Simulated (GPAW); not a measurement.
Crystal: ScGa3.

```xyz
4
Lattice="4.0950 0.0000 0.0000 0.0000 4.0950 0.0000 0.0000 0.0000 4.0950" Properties=species:S:1:pos:R:3 pbc="T T T"
Ga    2.0475    2.0475    0.0000
Ga    2.0475    0.0000    2.0475
Ga    0.0000    2.0475    2.0475
Sc    0.0000    0.0000    0.0000
```

```yaml
Program: GPAW 26.7.0
Task: single point
Functional: PBE
Potentials_or_basis: GPAW PAW data sets (gpaw-data 1.2.1)
Cutoff: 600 eV
Basis: pw
k_mesh: 7 × 7 × 7
Occupations: fermi-dirac, width 0.05 eV
Spin: no spin polarisation
```

On this cell: pressure 1.5 GPa; largest force zero by symmetry; band gap on the k mesh none (metal or under the smearing width).

The same run follows on a disturbed copy (atoms moved at random, drawn with an rms of 0.05 Å):

```xyz
4
Lattice="4.0950 0.0000 0.0000 0.0000 4.0950 0.0000 0.0000 0.0000 4.0950" Properties=species:S:1:pos:R:3 pbc="T T T"
Ga    2.0289    2.0293   -0.0213
Ga    2.0873    0.0008    2.0521
Ga    0.0334    2.0367    2.0680
Sc   -0.0137   -0.0095    0.0338
```

Q: What does the disturbed cell give?

A: The energy (extrapolated to zero smearing) moves by +2.9 meV/atom; pressure 1.5 GPa; largest force 0.230 eV/Å; band gap on the k mesh none (metal or under the smearing width).

Forces in eV/Å, atoms in the order of the input:
```
Ga   0.089  0.065  0.120
Ga  -0.182 -0.056  0.052
Ga  -0.079  0.031 -0.024
Sc   0.172 -0.039 -0.148
```

Stress tensor (GPa, compression positive):
```
 1.56 -0.01 -0.02
-0.01  1.46  0.01
-0.02  0.01  1.60
```

Of two timed runs behind this (PBE single point; inputs of 4 atoms), the shorter took 16 s of wall time and the longer 2.1 min, on one thread of Arm Neoverse V2. The hosts were shared with other jobs.
